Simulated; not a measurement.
**ZnO: from supercell energies to defect levels (Zn on the O site)**

Computed with DFT PBE, scalar-relativistic, plane waves, PAW. (420 eV cutoff, 2×2×2 k-mesh, shifted by half a step, Gaussian smearing of 0.01 eV, collinear spin in charge -1 alone)

Host crystal, relaxed:

```
Zn O
1.0
     3.27939    0.00000    0.00000
    -1.63970    2.84004    0.00000
     0.00000    0.00000    5.29323
Zn O
2 2
Direct
  0.66667 0.33333 0.50060
  0.33333 0.66667 0.00060
  0.66667 0.33333 0.87971
  0.33333 0.66667 0.37971
```

The Zn on the O site was set at (0.667, 0.333, 0.880) of the host cell, in a supercell of 48 sites (592 Å³), relaxed at fixed cell in each charge q. In charge 0 some atom moved by up to 0.9 Å, so the relaxed defect can differ in kind from the start: near the site, 3 Zn at 2.00 Å, 1 Zn at 2.01 Å became 1 Zn at 2.47 Å, 3 Zn at 2.48 Å (charge 0). The host's Kohn–Sham gap is 0.74 eV and its static dielectric constant 10.9 (mean). For each charge: the supercell's free energy over the neutral one with q electrons exchanged at the valence band top, F(q) − F(0) + qE_v; the image-charge term; and the term that aligns the potential far from the defect with the host's.

| q | F(q) − F(0) + qE_v (eV) | image charge (eV) | alignment (eV) |
| --- | --- | --- | --- |
| 0 | 0.000 | 0.000 | 0.000 |
| -1 | 2.564 | 0.224 | -0.341 |
| -2 | 5.155 | 0.895 | -0.781 |

Add the terms and find the levels between neighbouring charges, ε(q/q′) = [A(q′) − A(q)]/(q − q′), with and without the two corrections.

A(q): 0.000 eV for 0, 2.446 eV for -1, 5.269 eV for -2.
```
  level corrected (eV over E_v) uncorrected (eV)
 (0/-1)                     2.45              2.56
(-1/-2)                     2.82              2.59
```

As a check, a point charge in a simple cubic cell of this volume has q²αe²/(2εL) = 0.223 q² eV (e² = 14.40 eV Å, α = 2.837, L = 8.39 Å); the shape of the real cell and the anisotropy of ε can change it somewhat. The term grows as q², so it pushes donor levels down and acceptor levels up. The program doubts the alignment for q = -1, -2, so levels beside it are uncertain by about that term.

Which of these charges is lowest with the Fermi level at the valence band top, at mid-gap and at the conduction band bottom?

The line A(q) + qE_F that lies lowest gives the charge: 0 at E_F = 0.00 eV, 0 at E_F = 0.37 eV, 0 at E_F = 0.74 eV. (0/-1) and (-1/-2) fall outside this Kohn–Sham gap, so the change of charge isn't reached within it; the real gap is usually wider and may hold a localised level, while a level that comes from a carrier in the host's bands only marks the band edge and moves with it. In charge -1, -2 the cell has partly filled levels, from a carrier spread over the host's bands, a defect level that the small cell broadens into a band, or a degenerate defect level that the symmetric start can't split, so the levels beside it are doubtful. In charge -1 the extra carrier may sit in the host's bands, sampled away from their edge; a term of -1.65 eV would put the level beside it at that edge (it also undoes corrections that don't apply to a spread carrier) and isn't included above. In charge -2 the extra carrier may sit in the host's bands, sampled away from their edge; a term of -3.54 eV would put the level beside it at that edge (it also undoes corrections that don't apply to a spread carrier) and isn't included above. Charges beyond those computed could lie lower near the band edges.

The neutral defect forms at 6.40 eV with atoms taken from and returned to the elements. What are the formation energies at those three Fermi levels, and what share of sites would hold the defect at 1200 K with E_F at mid-gap, if the host still stood at that temperature?

E_f = E_f(0) + A(q) + qE_F = 6.40, 6.40, 6.40 eV. In the dilute limit the share is exp(−E_f/k_BT) = exp(−6.397/0.1034) = 1.4×10⁻²⁷, leaving out degeneracy and vibrational entropy. Both elements stand at their elemental potentials, a limit that the host or competing compounds often put out of reach. The small cell and the narrow Kohn–Sham gap leave errors of tenths of an eV or more, which change the share by orders of magnitude.

Run times: 6 of the runs behind this (inputs of 2 to 48 atoms) needed 10 s to 11 min of wall time each (median 2.3 min), on 1 to 4 threads of Arm Neoverse V1 (where recorded). Of these: PBE single point, 22 s on 4 threads; PBE relaxation (3 runs), 3.9 to 11 min each on 4 threads. Launch command of the longest: `dft run input.yaml --threads 4 --pin off --max-ram 10240MiB --backend cpu --events-out ev --progress --plain --runs-dir out`. The times give a sense of scale, and aren't a controlled comparison. Some machines were shared with other jobs. The program was a development build.
